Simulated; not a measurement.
# Zincblende ZnSe, cell of 2 atoms

Wanted: energy, pressure and frontier levels of the defect-free cell (PBEsol, HSE06 and r²SCAN).

Method: density functional theory, PAW datasets, plane waves.

## Step 1: The starting cell

2 atoms (1 Zn, 1 Se); a = 3.983 Å, b = 3.983 Å, c = 3.983 Å, α = 60.00°, β = 60.00°, γ = 60.00°.

Plan of the steps: (2) PBEsol single point at a 7×7×7 mesh, on 7 threads of Arm Neoverse-V2; (3) HSE06 single point at a 7×7×7 mesh, on 7 threads of Arm Neoverse-V2; (4) r²SCAN single point at a 7×7×7 mesh, on 7 threads of Arm Neoverse-V2.

As a file:

```
CELL_PARAMETERS angstrom
0.00000 2.81669 2.81669
2.81669 0.00000 2.81669
2.81669 2.81669 0.00000
ATOMIC_POSITIONS crystal
Zn 0.00000 0.00000 0.00000
Se 0.25000 0.25000 0.25000
```

## Step 2: Single point with PBEsol

The input, in.yaml:

```yaml
crystal:
  lattice:
    - [0.000000, 2.816686, 2.816686]
    - [2.816686, 0.000000, 2.816686]
    - [2.816686, 2.816686, 0.000000]
  atoms:
    - { symbol: Zn, position: [0.000000, 0.000000, 0.000000] }
    - { symbol: Se, position: [0.250000, 0.250000, 0.250000] }
kpoints:
  mp_grid: { grid: [7, 7, 7] }
  band_path: { path: [VBM, CBM], npoints: 2 }
hamiltonian:
  xc: pbesol
scf:
  occupations: { method: fermi_dirac, width: 0.01 }
output:
  forces: true
  eigenvalues: true
  stress: true
  populations: true
```

## Step 3: HSE06 single point

Edit in.yaml of step 2 so:

```diff
@@ -12,3 +12,3 @@
 hamiltonian:
-  xc: pbesol
+  xc: hse06
 scf:
@@ -18,3 +18,2 @@
   eigenvalues: true
-  stress: true
   populations: true
```

## Step 4: r²SCAN single point

Edit in.yaml of step 3 so:

```diff
@@ -12,3 +12,3 @@
 hamiltonian:
-  xc: hse06
+  xc: r2scan
 scf:
```

What does the calculation give? Wanted: for each run, top filled to lowest empty; gap over the zone; energy; pressure.

As calculated:

```
 level                     time  top filled to lowest empty (eV)  gap over the zone (eV)  energy (eV/atom)  pressure (GPa)
PBEsol    0.9 s (7 CPU threads)                             1.24                    1.24        -4353.2265            0.01
 HSE06  3.2 min (7 CPU threads)                             2.50                    2.50        -4395.5848               -
r²SCAN    1.5 s (7 CPU threads)                             1.94                    1.94        -4402.7475               -
```

At the same k points, PBEsol gives a spacing 1.26 eV smaller and r²SCAN gives a spacing 0.55 eV smaller than the 2.50 eV of HSE06. A measured gap of ZnSe is 2.695 eV (an exciton energy, a little under the gap; 300 K; “Alloy Disordering Effects on the Thermal Conductivity and Energy Gap Temperature Dependence of Cd1−xZnxSe Ternary Crystals Grown by the Bridgman Method”, 2023, pmc:10253836); the PBEsol 1.24 eV misses it by -54.0 %. So large a miss can be the level of theory's own, or it may mean another phase, state or a wrong row. Other levels miss it by -7 % (HSE06), -28 % (r²SCAN). The calculated gaps hold no lattice vibrations or excitons. No spin–orbit coupling is included; with elements this heavy it would shift the edges.

**Sources of the measured values.**

“Alloy Disordering Effects on the Thermal Conductivity and Energy Gap Temperature Dependence of Cd1−xZnxSe Ternary Crystals Grown by the Bridgman Method”, 2023, pmc:10253836 reports, for a bulk crystal of ZnSe at 300 K: band gap 2.695 ± 0.003 eV (an exciton energy, a little under the gap).
